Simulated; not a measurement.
Runs of the program on CaSi2. Symmetry: R-3m, No. 166, trigonal system. Conventional cell: a = 3.838 Å, b = 3.838 Å, c = 15.836 Å, α = 90.00°, β = 90.00°, γ = 120.00°. Around Ca (site symmetry -3m) lie 8 Si at 3.10 to 3.12 Å. Si (site symmetry 3m) is surrounded by 3 Si at 2.41 Å. The cell is a database's computed one.

```tsv
task	level	cell	cutoff (eV)	points for each segment of the path	gap on the mesh (eV)	pressure (GPa)	relaxed volume (Å³/atom)
relaxation of cell and atoms	BLYP	relaxed	420	-	-	0.0	(a)
band structure	BLYP	as given	420	14	none	2.7	-
band structure	r2SCAN	as given	500	14	none	-0.1	-
relaxation of cell and atoms	revPBE	relaxed	420	-	-	0.0	22.99
```

Alike in all rows: potentials or basis built-in PAW; no spin polarisation; k mesh 8 × 8 × 8; smearing fermi-dirac 0.05 eV.

**Question.** Fill in the values left out.

**Answer.** (a) 23.40.

Caveats: the PAW data sets come from PBE, with cores solved anew for the run's functional, which leaves a small shift of forces and pressure; the plane-wave basis is chosen anew once the cell has moved, so the energies of steps on either side of that aren't comparable (some runs).

A gap of «none» marks a metal or a gap under the smearing width.

Runs at the PBE level aren't shown here.

Wall-clock times with 3 atoms in the input: BLYP band structure, 3.4 s; r2SCAN band structure, 7 s; revPBE cell relaxation, 7.1 s; BLYP cell relaxation, 7.3 s. They ran on 2 threads of Intel Xeon Platinum 8259CL (Skylake/Cascade Lake). This isn't a like-for-like benchmark. The hosts were shared, and the program was a development build.
